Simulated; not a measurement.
Input and command of a calculation (plane waves; scalar-relativistic PAW potentials unless the input names others):

```yaml
crystal:
  lattice:
    - [3.0902665096, 0.0, 0.0]
    - [-1.5451332548, 2.6762493018, 0.0]
    - [0.0, 0.0, 4.9123485996]
  atoms:
    - { symbol: Ta, position: [0.3333333333, 0.6666666667, 0.2543638735] }
    - { symbol: Ta, position: [0.6666666667, 0.3333333333, 0.7456361265] }
    - { symbol: C, position: [0.0, 0.0, 0.0] }
basis:
  ecutwfc: 420
kpoints:
  mp_grid: { grid: [18, 18, 8] }
hamiltonian:
  xc: pbe
  pseudopotentials: { kind: nc }
scf:
  occupations: { method: gaussian, width: 0.1 }
  max_iter: 60
output:
  forces: true
  eigenvalues: true
  stress: true
magnetization:
  spin_polarized: true
  spin_orbit: true
```

```bash
dft run input.yaml --threads 1 --pin off --max-ram 2560MiB --backend cpu --events-out ev --progress --plain --runs-dir out
```

Problem. What will the program do with this input?

Solution. The program refuses it, because of spin-orbit coupling on scalar files and without noncollinear: true (magnetization: not typed → {"spin_polarized": true, "spin_orbit": true}; hamiltonian.pseudopotentials: not typed → {"kind": "nc"}). Without those keys it is accepted.

Abridged log:
```
Error: 2 input errors — fix all and re-run
  1. inconsistent input (magnetization.spin_orbit, magnetization.noncollinear): true requires noncollinear: true — spin–orbit coupling acts on 2-spinor wavefunctions; set both flags
  2. inconsistent input (magnetization.spin_orbit, hamiltonian.pseudopotentials.kind): true requires a fully-relativistic hamiltonian.pseudopotentials.kind (nc_fr or paw_fr), or kind: all_electron without datasets and paw, which then solves Dirac's equation on LAPW. paw_fr resolves this project's PAW files (source: dft) by j as it reads them
```